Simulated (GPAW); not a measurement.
The system is Re.

```
Re
1.0
     2.76080    0.00000    0.00000
    -1.38040    2.39092    0.00000
     0.00000    0.00000    4.45820
Re
2
Direct
  0.66667 0.33333 0.75000
  0.33333 0.66667 0.25000
```

* Program: GPAW 26.7.0
* Task: relaxation of cell and atoms
* Functional: r2SCAN
* Dispersion: D4
* Potentials or basis: GPAW PAW data sets (gpaw-data 1.2.1)
* Cutoff: 600 eV
* Basis: pw
* k mesh: 8 × 8 × 4
* Occupations: fermi-dirac, width 0.05 eV
* Spin: no spin polarisation

At the start: pressure -3.4 GPa; volume 14.71 Å³/atom.

**Question.** Where does the relaxation end?

**Answer.** Over 5 steps the energy falls by 3.1 meV/atom and the volume is 14.58 Å³/atom (-0.9 %); space group P6_3/mmc (No. 194, to 0.05 Å).

Step by step:
```tsv
step	energy change (eV)	largest force (eV/Å)	pressure (GPa)	volume (Å³)
1	0.0000	0.0000	-3.44	29.43
2	-0.0044	0.0000	-0.91	29.23
3	-0.0058	0.0000	0.44	29.13
4	-0.0061	0.0000	0.34	29.14
5	-0.0063	0.0000	0.04	29.16
```

Final structure:
```yaml
crystal:
  lattice:
    - [2.74430, 0.00000, 0.00000]
    - [-1.37215, 2.37663, 0.00000]
    - [0.00000, 0.00000, 4.47092]
  atoms:
    - { symbol: Re, position: [0.66667, 0.33333, 0.75000] }
    - { symbol: Re, position: [0.33333, 0.66667, 0.25000] }
```

Caveat: the real-space grid changes only in steps as the cell moves; the PAW data sets were made with another functional, which shifts forces and pressure a little; pairwise dispersion overbinds metals, which lowers pressure and volume.

Run time: a run of the r2SCAN+D4 cell relaxation behind this (2 atoms in its input) needed 3.5 min (wall time) on one thread of Arm Neoverse V2. The host was shared with other jobs, which can slow a run.
